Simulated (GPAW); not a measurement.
Set up this calculation in GPAW 26.7.0, as an ASE script.

```
Task                : relaxation of cell and atoms
Functional          : PBEsol
Dispersion          : D3
Potentials or basis : PAW data sets generated in the run's folder for this functional
Cutoff              : 600 eV
Basis               : pw
k mesh              : 8 × 8 × 8
Occupations         : fermi-dirac, width 0.05 eV
Spin                : no spin polarisation
Maxiter             : 150
Optimizer           : BFGS
Fmax                : 0.02 eV/Å
Max steps           : 60
Convergence         : density=1e-05 forces=0.0001
```

CuI (Marshite):

```xyz
2
Lattice="0.0000 3.0315 3.0315 3.0315 0.0000 3.0315 3.0315 3.0315 0.0000" Properties=species:S:1:pos:R:3 pbc="T T T"
I     0.0000    0.0000    0.0000
Cu    4.5473    4.5473    4.5473
```

These files were run (other wordings do the same):

run.py

```python
from ase import Atoms
from ase.calculators.mixing import SumCalculator
from ase.filters import FrechetCellFilter
from ase.io import write
from ase.optimize import BFGS
from dftd3.ase import DFTD3
from gpaw import GPAW, PW, setup_paths

setup_paths.insert(0, '.')

atoms = Atoms(['I', 'Cu'],
              cell=[[0.0, 3.0315, 3.0315],
                    [3.0315, 0.0, 3.0315],
                    [3.0315, 3.0315, 0.0]],
              scaled_positions=[[0.0, 0.0, 0.0],
                                [0.75, 0.75, 0.75]],
              pbc=True)

calc = GPAW(mode=PW(600),
            xc='PBEsol',
            kpts={'size': (8, 8, 8), 'gamma': True},
            occupations={'name': 'fermi-dirac', 'width': 0.05},
            nbands=19,
            convergence={'density': 1e-05, 'forces': 0.0001},
            maxiter=150,
            txt='gpaw.txt')
atoms.calc = SumCalculator([calc, DFTD3(method='pbesol', damping='d3zero')])
opt = BFGS(FrechetCellFilter(atoms), trajectory='relax.traj', logfile='-')
done = opt.run(fmax=0.02, steps=60)
calc.write('gs.gpw')
write('result.traj', atoms)
print('Converged:', done)
print('Cell:', atoms.cell.cellpar().round(4))
print('Volume:', round(atoms.get_volume(), 4))
print(atoms.get_scaled_positions().round(5))
```

Potentials or basis: PAW data sets generated in the run's folder for this functional, pw.

The run is started by

```bash
$ gpaw-setup -f PBEsol Cu I
$ OMP_NUM_THREADS=1 python run.py
```

Results of the run:

```
Relaxed volume                         : 25.78 Å³/atom
Relaxed cell                           : a = 4.178 Å, b = 4.178 Å, c = 4.178 Å, α = 60.00°, β = 60.00°, γ = 60.00°
Space group after relaxing (to 0.05 Å) : F-43m (No. 216)
Energy gained by relaxing              : 24.4 meV/atom
Ionic steps                            : 4
Pressure after relaxing                : -0.1 GPa
Band gap on the k mesh                 : 1.24 eV, direct
Dispersion energy per atom             : -0.231 eV
```

Caveat: with this Cu data set, volumes or pressures lay over 1.5 % or 2 GPa off other programs in two to four cells of ten; the real-space grid changes only in steps as the cell moves; spin-orbit coupling is left out, which moves the levels of the heavy elements.

It took 83 s on 1 thread of AMD EPYC 7R43 64-Core Processor (Zen 3) (shared host), peak memory 0.22 GiB.
